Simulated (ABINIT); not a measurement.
Runs of ABINIT 10.8.3 (patched build) on CaSi2. Symmetry: P-3m1, No. 164, trigonal system. Conventional cell: a = 3.850 Å, b = 3.850 Å, c = 5.200 Å, α = 90.00°, β = 90.00°, γ = 120.00°. Ca (site symmetry -3m) has 6 Si at 3.04 Å as nearest neighbours. Si (site symmetry 3m) is surrounded by 3 Si at 2.45 Å. Measurements of this composition are mostly on another form, of space group No. 166.

```tsv
task	level	potentials or basis	k mesh	cutoff (eV)	fine-grid cutoff	gap on the mesh (eV)	pressure (GPa)	largest force (eV/Å)
band structure	PW91	JTH PAW PBE v2.0	8 × 8 × 5	463	925.187 eV	none	-	0.84
band structure	PBEsol	PseudoDojo NC SR PBEsol v0.4.1 standard	8 × 8 × 5	925	-	none	-3.1	0.87
band structure	PBEsol	PseudoDojo NC SR PBEsol v0.4 stringent	8 × 8 × 5	925	-	none	-3.1	0.87
single point	PBEsol	JTH PAW PBE v2.0	6 × 6 × 4	463	925.187 eV	none	-	(a)
```

Alike in all rows: no spin polarisation; cell as given; smearing fermi-dirac 0.05 eV.

Question: Estimate the missing entries.

Answer: (a) 0.85.

Caveats: the PAW data sets were made with another functional, which shifts forces and pressure a little (some runs).

A gap of «none» marks a metal or a gap under the smearing width.

Runs at the PBE level aren't shown here.

Wall time of the runs with 3 atoms in the input: PBEsol single point, 32 s; PW91 band structure, 2.3 min; PBEsol band structure (2 runs), 2.8 to 3.3 min each. They ran on one thread of Arm Neoverse V1 or Arm Neoverse V2. Launch command: `abinit run.abi > log 2>&1`. Each time covers all that its run computed. The hosts were shared with other jobs.
